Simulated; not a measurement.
# LaRh3B2 (LaB2Rh3-type): equation of state

The task here is to estimate one member of a computed series from the others.

Program: an electronic-structure code. Level of theory: DFT r²SCAN, scalar-relativistic, plane waves, PAW. These are calculated values, not measurements.

3 further runs of the same task are left out: 1 for a known fault of the program, 1 that didn't finish, 1 set aside as unsound or not needed. Runs told in other sessions of the task aren't counted.

### The system as given

Symmetry: P6/mmm, No. 191, hexagonal system. Conventional cell: a = 5.476 Å, b = 5.476 Å, c = 3.151 Å, α = 90.00°, β = 90.00°, γ = 120.00°. Around La (site symmetry 6/mmm) lie 2 La at 3.15 Å and 12 Rh at 3.16 Å and 6 B at 3.16 Å. B (site symmetry -6m2) is surrounded by 6 Rh at 2.23 Å and 3 La at 3.16 Å. Around Rh (site symmetry mmm) lie 4 B at 2.23 Å.

As a file:

```cif
data_structure
_symmetry_space_group_name_H-M 'P 1'
_symmetry_Int_Tables_number 1
_cell_length_a 5.4764
_cell_length_b 5.4764
_cell_length_c 3.1514
_cell_angle_alpha 90.000
_cell_angle_beta 90.000
_cell_angle_gamma 120.000
_cell_volume 81.85
loop_
_atom_site_label
_atom_site_type_symbol
_atom_site_fract_x
_atom_site_fract_y
_atom_site_fract_z
_atom_site_occupancy
La1 La 0.00000 0.00000 0.00000 1
B1 B 0.33333 0.66667 0.00000 1
B2 B 0.66667 0.33333 0.00000 1
Rh1 Rh 0.50000 0.00000 0.50000 1
Rh2 Rh 0.50000 0.50000 0.50000 1
Rh3 Rh 0.00000 0.50000 0.50000 1
```

This cell comes from an earlier session at r²SCAN: 13.642 Å³/atom at -0.01 GPa, on a 6×6×10 mesh.

Volume factors to run: 0.980, 1.020, 0.960, 1.040, 1.070.

The first run:

Contents of input.yaml:

```yaml
crystal:
  lattice:
    - [5.4396542071, 0.0, 0.0]
    - [-2.7198271036, 4.7108787312, 0.0]
    - [0.0, 0.0, 3.1302730382]
  atoms:
    - { symbol: La, position: [0.0, 0.0, 0.0] }
    - { symbol: B, position: [0.3333333333, 0.6666666667, 0.0] }
    - { symbol: B, position: [0.6666666667, 0.3333333333, 0.0] }
    - { symbol: Rh, position: [0.5, 0.0, 0.5] }
    - { symbol: Rh, position: [0.5, 0.5, 0.5] }
    - { symbol: Rh, position: [0.0, 0.5, 0.5] }
basis:
  ecutwfc: 500
  ecutrho_ratio: 4
kpoints:
  mp_grid: { grid: [6, 6, 10] }
hamiltonian:
  xc: r2scan
scf:
  occupations: { method: gaussian, width: 0.05 }
output:
  forces: true
  stress: true
  eigenvalues: true
relax:
  f_tol: 0.01
  max_steps: 40
  cell: { stress_tol: 0.1, fix: [volume] }
```

Started as:

```console
> dft run input.yaml --threads 4 --pin off --max-ram 7168MiB --backend cpu --events-out ev --progress --plain --runs-dir out
```

Among the steps run: Volume × 0.980; At 1.020 of the relaxed volume; At 0.960 of the relaxed volume; Scaling the volume by 1.040; At 1.070 of the relaxed volume.

One table of the session follows, with a row left open; its other results are not shown here.

It belongs to the step «Energy and pressure against volume». 

```
volume (Å³/atom)  energy (meV/atom)  pressure (GPa)
          13.096              15.30            9.34
          13.369                  ?               ?
          13.642               0.00           -0.01
          13.915               3.42           -3.95
          14.188              13.19           -7.48
          14.597              38.41          -12.13
```

Q: Estimate the row for volume (Å³/atom) = 13.369 from the others.

Worked estimate for «energy (meV/atom)». A straight line through the neighbours (13.096, 15.30) and (13.642, 0.00) gives 15.30 + (0.00 − 15.30) × (13.369 − 13.096) / (13.642 − 13.096) = 7.65; a parabola fitted to 3 rows on both sides gives 3.96.

**Answer.** energy (meV/atom): 3.67; pressure (GPa): 4.41. In «energy (meV/atom)» the line misses by +3.98 and the parabola by +0.29.

Wall times with 6 atoms in the input, where recorded: r2SCAN fixed-volume relaxation (5 runs), 17 to 20 s each; r2SCAN single point, 36 s. They ran on 4 threads of Arm Neoverse V1. This isn't a like-for-like benchmark. The hosts were shared with other jobs. The program was a development build.
